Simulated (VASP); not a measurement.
Runs of VASP 6.6.1 on Pr. It takes space group Im-3m (No. 229, cubic). Conventional cell: a = 4.195 Å, b = 4.195 Å, c = 4.195 Å, α = 90.00°, β = 90.00°, γ = 90.00°. Pr (site symmetry m-3m) has 8 Pr at 3.63 Å as nearest neighbours. This isn't the form of Pr at room conditions, which is double hcp.

```tsv
task	level	potentials or basis	spin	U	cell	k mesh	cutoff (eV)	smearing	LDAUTYPE	hund's J	other keys	gap on the mesh (eV)	pressure (GPa)	moment (μB)
single point	PBE	VASP PAW PBE potentials, release 64 (Pr)	collinear, ferromagnetic start	-	as given	9 × 9 × 9	520	gaussian 0.05 eV	-	-	-	none	-1.6	2.78
optical spectrum	rev-vdW-DF2+U	VASP PAW PBE potentials, release 64 (Pr_3), 4f in core	collinear, random start	Pr f U = 7 eV, J = 1.0 eV	as given	9 × 9 × 9	600	tetrahedron	1	1	EDIFF = 1e-08; ALGO = Conjugate	none	-1.6	0.52
single point	PBE	VASP PAW PBE potentials, release 64 (Pr)	collinear, ferromagnetic start	-	as given	9 × 9 × 9	520	fermi-dirac 0.05 eV	-	-	-	none	-1.5	2.80
electron localisation function	r2SCAN+U	VASP PAW PBE potentials, release 64 (Pr_3), 4f in core	collinear, random start	Pr f U = 5 eV, J = 0.5 eV	as given	9 × 9 × 9	600	fermi-dirac 0.02 eV	2	0.5	-	none	(a)	0.55
density of states	PBE	VASP PAW PBE potentials, release 64 (Pr_3), 4f in core	collinear, ferromagnetic start	-	as given	9 × 9 × 9	520	methfessel-paxton 0.2 eV	-	-	-	none	-0.4	0.22
core levels	PBEsol+U	VASP PAW PBE potentials, release 64 (Pr_3), 4f in core	collinear, ferromagnetic start, SOC	Pr f U = 6 eV	cell strained at random at fixed volume	7 × 7 × 7	520	gaussian 0.1 eV	-	-	-	-	-2.7	0.13
single point	PBE	VASP PAW PBE potentials, release 64 (Pr)	collinear, ferromagnetic start	-	cell strained at random at fixed volume	9 × 9 × 9	520	fermi-dirac 0.05 eV	-	-	-	none	-1.5	2.80
```

Q: Fill in the values left out.

A: (a) 0.0.

Caveats: the magnetic or orbital state may not be the lowest; spin-orbit coupling is left out, which moves the levels of the heavy elements (some runs); the 4f electrons are frozen in the core as for a trivalent ion, so they carry no moment and show no levels (some runs); U is put on an f shell that these potentials keep in the core, so it has next to no effect (some runs); the PAW data sets were made with another functional, which shifts forces and pressure a little (some runs); tetrahedron occupations give inexact forces and stress in metals (some runs); ASE's xc='lda' writes no GGA tag, so the PBE potentials set the functional and the run is PBE (some runs).

A k mesh can miss the band edges, and rows without SOC leave out spin-orbit coupling on Pr.

A gap of «none» marks a metal or a gap under the smearing width.

The runs don't all hold the same shells in valence.

Time and hardware: 7 timed runs behind this took 28 s to 13 min of wall time each (median 1.8 min), on one MPI rank of AMD EPYC 9R45 (Zen 5). Launch command of the longest: `mpirun -np 1 vasp_std > vasp.out`. The hosts were shared with other jobs.
